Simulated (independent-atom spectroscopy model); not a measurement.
Simulated survey. Each area is atoms × Dirac-Hartree-Slater cross section × dipole angular factor (unpolarised light) × TPP-2M mean free path, with flat transmission and tabulated elemental binding energies, so there are no chemical shifts. The TPP-2M gap parameter is set to 0, which shortens the paths if the solid is an insulator. Listed are full shells bound by more than 14 eV, with kinetic energy above 150 eV and area above 1 % of the strongest (a doublet is listed only if both partners pass the cuts on binding and kinetic energy, and then whole if its stronger partner passes 1 %); Auger lines and the 2s levels of N, O and F are left out, and shallow levels are bands in real solids. Conditions: photon energy 1486.7 eV, 45° between source and analyser; density 5.012 g/cm³.

Question: Which composition gives this spectrum?

```
binding energy (eV)  relative intensity
               32.1                15.5
               33.3                10.8
               75.1                13.0
               77.3                 6.8
               95.6                22.0
              122.5                 6.9
              153.2                 6.0
              162.5                17.6
              163.6                 9.0
              230.9                19.5
              528.2               100.0
              537.5                68.6
              766.4                47.4
              812.7                22.0
              932.7                66.8
              940.0                12.6
              952.3                33.7
             1096.7                16.2
```

In this model the signal per atom, relative to the largest, is 1.00 for the peak at 528.2, 0.668 for the peak at 932.7, 0.0975 for the peak at 230.9.

A. CuSbS₂
B. Cu₃SbS₄
C. Cu₁₂Sb₄S₁₃
D. Cu₁₁Sb₄S₁₃

Answer: A. Assignments: 32.1 Sb 4d5/2, 33.3 Sb 4d3/2, 75.1 Cu 3p3/2, 77.3 Cu 3p1/2, 95.6 Sb 4p, 122.5 Cu 3s, 153.2 Sb 4s, 162.5 S 2p3/2, 163.6 S 2p1/2, 230.9 S 2s, 528.2 Sb 3d5/2, 537.5 Sb 3d3/2, 766.4 Sb 3p3/2, 812.7 Sb 3p1/2, 932.7 Cu 2p3/2, 940.0 Sb 3s, 952.3 Cu 2p1/2, 1096.7 Cu 2s. Intensity over signal per atom gives Sb 100.0/1.00 ≈ 100, Cu 66.8/0.668 ≈ 100, S 19.5/0.0975 ≈ 200, in the ratio 1 : 1 : 2.
